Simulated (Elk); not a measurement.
Runs of Elk 11.2.3 (patched build) on NaCl. The structure is cubic, space group Fm-3m (No. 225). The conventional cell has a = 5.588 Å, b = 5.588 Å, c = 5.588 Å, α = 90.00°, β = 90.00°, γ = 90.00°. Around Cl (site symmetry m-3m) lie 6 Na at 2.79 Å. Na (site symmetry m-3m) is surrounded by 6 Cl at 2.79 Å. The cell is a database's computed one.

```csv
task,level,potentials or basis,k mesh,smearing,tasks,muffin-tin radii,gmaxvr,lmaxapw,maxscl,rgkmax,gap on the mesh (eV)
electron localisation function,revTPSS,APW+lo,6 × 6 × 6,fermi-dirac 0.027211 eV,"[0, 53, 33, 43]","Cl 2.2, Na 2.2 bohr",14,9,80,8,(a)
single point,PBEsol,APW+lo converged,8 × 8 × 8,fermi-dirac 0.05 eV,"[0, 33, 43, 53]","Na 2.2, Cl 2.2 bohr",20,10,120,10,5.04
band structure,TB-mBJ,APW+lo,8 × 8 × 8,fermi-dirac 0.05 eV,"[0, 21]","Na 2.2, Cl 2.2 bohr",14,9,120,8,8.40
single point,PBE,APW+lo,8 × 8 × 8,fermi-dirac 0.05 eV,[0],"Na 2.2, Cl 2.2 bohr",14,9,120,8,5.24
band structure,LDA,APW+lo,8 × 8 × 8,fermi-dirac 0.05 eV,"[0, 21]","Na 2.2, Cl 2.2 bohr",14,9,120,8,(b)
```

Alike in all rows: no spin polarisation; cell as given.

Task: Estimate the missing entries.

Result: (a) 4.64; (b) 4.81.

Caveats: this program builds an approximate local potential for meta-GGAs, so gaps lie well below those of generalised Kohn-Sham codes, and volumes and moduli can be off by 1 to 2 % and 10 % (some runs); this is a model potential without an energy functional, so only levels have meaning (some runs).

A k mesh can miss the band edges.

Not every run made on this cell is shown here.

Timing: 5 timed runs behind this (inputs of 2 atoms) took 6.3 to 34 s of wall time each (median 23 s), on 4 threads of various Arm Neoverse and Intel Xeon processors. For example: LDA band structure, 6.3 s; PBE single point, 6.5 s; TB-mBJ band structure, 23 s; PBEsol single point, 34 s. Launch command of the longest: `OMP_NUM_THREADS=4 elk`. This isn't a like-for-like benchmark. The hosts were shared with other jobs.
